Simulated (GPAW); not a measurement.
Crystal: MnNi3.

```
CELL_PARAMETERS angstrom
3.59300 0.00000 0.00000
0.00000 3.59300 0.00000
0.00000 0.00000 3.59300
ATOMIC_POSITIONS crystal
Ni 0.50000 0.50000 0.00000
Ni 0.50000 0.00000 0.50000
Ni 0.00000 0.50000 0.50000
Mn 0.00000 0.00000 0.00000
```

Base run:

```yaml
Program: GPAW 26.7.0
Functional: PBEsol
Potentials_or_basis: PAW data sets generated in the run's folder for this functional
Cutoff: 600 eV
Basis: pw
k_mesh: 7 × 7 × 7
Occupations: fermi-dirac, width 0.05 eV
Spin: collinear spin, ferromagnetic start
Starting_moments: "[1.0, 1.0, 1.0, 4.0] μB"
```

Its results: pressure -11.6 GPa; net moment 4.77 μB per cell; site moments Ni +0.55; Mn +3.13 μB.

Q: After a change of settings the same cell gave: pressure 2.8 GPa; net moment 5.80 μB per cell; site moments Ni +0.51; Mn +4.24 μB. Which change was it?
A. k mesh from 7 × 7 × 7 to 6 × 6 × 6; hubbard terms from none to Mn d U = 8 eV
B. k mesh from 7 × 7 × 7 to 6 × 6 × 6; hubbard terms from none to Mn d U = 6 eV
C. k mesh from 7 × 7 × 7 to 6 × 6 × 6

A: B.

Caveats: the stock nickel data set gives pressures a few GPa off other programs; the U is typed as a test and isn't derived for this compound (some runs).

Not every run made on this cell is shown here.

Wall times with 4 atoms in the input: PBEsol single point, 81 s on one thread of Arm Neoverse V2; PBEsol+U band structure (6 runs), 2 to 2.2 min each on one thread of Intel Xeon 6975P-C (Granite Rapids); PBEsol band structure, 4.7 min on one thread of Arm Neoverse V2. This isn't a like-for-like benchmark. The hosts were shared, so the times are rough.
